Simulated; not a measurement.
**RbAu under changes of volume**

One of the cells (34.410 Å³/atom); the others are scaled copies at fixed shape and fractional positions:

```
CELL_PARAMETERS angstrom
4.09800 0.00000 0.00000
0.00000 4.09800 0.00000
0.00000 0.00000 4.09800
ATOMIC_POSITIONS crystal
Au 0.00000 0.00000 0.00000
Rb 0.50000 0.50000 0.50000
```

* Program: an electronic-structure code
* Functional: LDA
* Potentials or basis: built-in PAW
* Cutoff: 420 eV (not typed: the program's choice for these potentials)
* k mesh: 6 × 6 × 6
* Occupations: fermi-dirac, width 0.05 eV
* Spin: no spin polarisation

| volume (Å³/atom) | energy over the lowest point (meV/atom) | pressure (GPa) |
| --- | --- | --- |
| 32.345 | 0.00 | -1.5 |
| 33.034 | 7.25 | -1.8 |
| 33.722 | 15.58 | -2.1 |
| 34.410 | 24.84 | -2.3 |
| 35.098 | 34.91 | -2.4 |
| 35.786 | ? | ? |
| 36.475 | 57.11 | -2.7 |

Task: What does the run at 35.786 Å³/atom give?

Result: Energy over the lowest point 45.71 meV/atom; pressure -2.6 GPa.

Worked out: A Birch-Murnaghan fit of order 3 (a polynomial in V^(-2/3)) to the other rows has no minimum within the range. It gives 45.70 meV/atom at 35.786 Å³/atom, against the run's 45.71, and -dE/dV = -2.6 GPa, against -2.6.

Energies are extrapolated to zero smearing.

Caveats: the PAW data sets come from PBE, with cores solved anew for the run's functional, which leaves a small shift of forces and pressure.

Time and hardware: 7 timed runs behind this (LDA single point; inputs of 2 atoms) needed 1.3 to 1.9 s of wall time each (median 1.3 s), on one thread of Intel Xeon at 2.3 GHz. Launch command: `dft run input.yaml --threads 1 --pin off --max-ram 3584MiB --backend cpu --events-out ev --progress --plain --runs-dir out`. The hosts were shared with other jobs. The program was a development build.
